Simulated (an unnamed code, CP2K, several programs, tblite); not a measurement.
Energy against volume for a 6-atom cell of PNO (I2_12_12_1) from a materials database, at fixed shape and fractional coordinates, computed by several methods (PBE and r2SCAN, where shown, with plane waves in the unnamed code); the cell shown is that of r2SCAN. With free coordinates or axes held, a curve is too stiff, and on another method's shape its minimum isn't the method's own volume. The symmetry is I2_12_12_1 (No. 24, orthorhombic); a = 4.446 Å, b = 4.772 Å, c = 7.024 Å in the conventional setting, 12.42 Å³ an atom. P is surrounded by 2 N at 1.56 Å and 2 O at 1.60 Å; N is surrounded by 2 P at 1.56 Å; O is surrounded by 2 P at 1.60 Å. No spin polarisation and no zero-point or thermal motion. Energies count from each curve's lowest point; fits are third-order Birch-Murnaghan.

```yaml
crystal:
  lattice:
    - [-2.22285, 2.38607, 3.51222]
    - [2.22285, -2.38607, 3.51222]
    - [2.22285, 2.38607, -3.51222]
  atoms:
    - { symbol: P, position: [0.61094, 0.86094, 0.75000] }
    - { symbol: P, position: [0.88906, 0.63906, 0.25000] }
    - { symbol: N, position: [0.75000, 0.89458, 0.14458] }
    - { symbol: N, position: [0.25000, 0.60542, 0.35542] }
    - { symbol: O, position: [0.87537, 0.75000, 0.62537] }
    - { symbol: O, position: [0.62463, 0.25000, 0.87463] }
```

PBE/DZVP (CP2K), on the shape of the cell shown:
```csv
V (Å³/atom),E (meV/atom)
10.929,217.21
11.674,69.83
12.419,5.12
13.164,0.00
13.909,38.29
```
V₀ = 12.86 Å³ an atom and B₀ = 182 GPa.

PBE, on the shape of its own relaxed cell:
```
V (Å³/atom)  E (meV/atom)
     12.205         30.62
     12.594          7.26
     12.984          0.00
     13.373          6.42
     13.763         24.33
```
V₀ = 12.98 Å³ an atom and B₀ = 186 GPa.

**Question.** GFN1-xTB (tblite), on the shape of the cell shown, as a cluster of 96 atoms at the zone centre, gives

| V (Å³/atom) | E (meV/atom) |
| --- | --- |
| 10.929 | 353.37 |
| 11.674 | 152.83 |
| 12.419 | 43.46 |
| 13.164 | 0.00 |
| 13.909 | 4.24 |

What equilibrium volume and bulk modulus follow?

**Answer.** V₀ = 13.45 Å³ an atom and B₀ = 163 GPa.

GFN2-xTB (tblite), on the shape of the cell shown, as a cluster of 96 atoms at the zone centre:
```csv
V (Å³/atom),E (meV/atom)
10.929,263.85
11.674,92.79
12.419,13.46
13.164,0.00
13.909,34.15
```
V₀ = 12.97 Å³ an atom and B₀ = 192 GPa.

light PBE (260 eV, its own mesh), on the shape of the cell shown:
```tsv
V (Å³/atom)	E (meV/atom)
11.425	142.59
11.922	76.28
12.419	19.11
12.916	0.00
13.412	10.36
13.909	35.50
```
The points scatter about a smooth fit, as a low cutoff and a light mesh can make them, so no fit is quoted.

Wall-clock times, where recorded: PBE single point in the unnamed code (11 runs, 6 atoms), 0.5 to 1.7 s each on 2 threads. They ran on AMD EPYC 9R45 (Zen 5). Each time covers all that its run computed. The hosts were shared, and the unnamed code was a development build.
